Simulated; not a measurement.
How stiff is this cell of ZrO₂?

Cell: a refined structure from the COD whose atoms were relaxed with PBE, the cell held.

```
Zr O
1.0
     5.14204    0.00000    0.00000
     0.00000    5.20869    0.00000
    -0.84644    0.00000    5.24199
Zr O
4 8
Direct
  0.27681 0.04230 0.20980
  0.72319 0.54230 0.29020
  0.72319 0.95770 0.79020
  0.27681 0.45770 0.70980
  0.07192 0.33892 0.33920
  0.92808 0.83892 0.16080
  0.92808 0.66108 0.66080
  0.07192 0.16108 0.83920
  0.44790 0.75806 0.47948
  0.55210 0.25806 0.02052
  0.55210 0.24194 0.52052
  0.44790 0.74194 0.97948
```

Atoms are numbered from 1 in the order listed; like atoms form one site, named after its first atom.

Computed with an electronic-structure code: DFT, PBE, plane waves and PAW, scalar-relativistic, 420 eV cutoff, Γ-centred 6×6×6 k-points, Fermi–Dirac smearing 0.02 eV.

The cell is stretched along z (the third Cartesian axis of the run's cell), x and y held, and the ions relax again each time. Tension counts as positive.

| strain along z (%) | stress along z (GPa) | stress along x (GPa) | gap on the k-mesh (eV) |
| --- | --- | --- | --- |
| -3 | -11.0 | -7.0 | 3.89 |
| -2 | -8.7 | -6.1 | 3.78 |
| -1 | -6.6 | -5.2 | 3.69 |
| 0 | -4.5 | -4.5 | 3.66 |
| +1 | -2.3 | -3.7 | 3.67 |
| +2 | 0.3 | -2.7 | 3.72 |
| +3 | ? | ? | ? |

Question: Estimate the row at +3 % from the others.

Answer: stress along z (GPa): 3.1; stress along x (GPa): -1.7; gap on the k-mesh (eV): 3.77. Worked: parabolas through the other 6 rows give 2.7 and -2.0 GPa at +3 %. Their slopes at zero strain are 226 GPa (the stiffness along z) and 84 GPa (the coupling of z to x). They hold at this cell, where the calculated pressure is 5.0 GPa. The gap doesn't change in one direction over the range: it is largest at -3 % (3.89 eV) and smallest at 0 % (3.66 eV), so no single slope describes it.

PBE gaps are too small, by a third to a half in many semiconductors; their changes with strain are better.

All values belong to this cell and structure model.

Timing: 7 timed runs behind this (inputs of 12 atoms) took 30 to 61 s of wall time each (median 37 s), on 4 threads of Arm Neoverse V2. Launch command: `dft run input.yaml --threads 4 --pin off --max-ram 8192MiB --backend cpu --events-out ev --progress --plain --runs-dir out`. The hosts were shared with other jobs. The program was a development build.
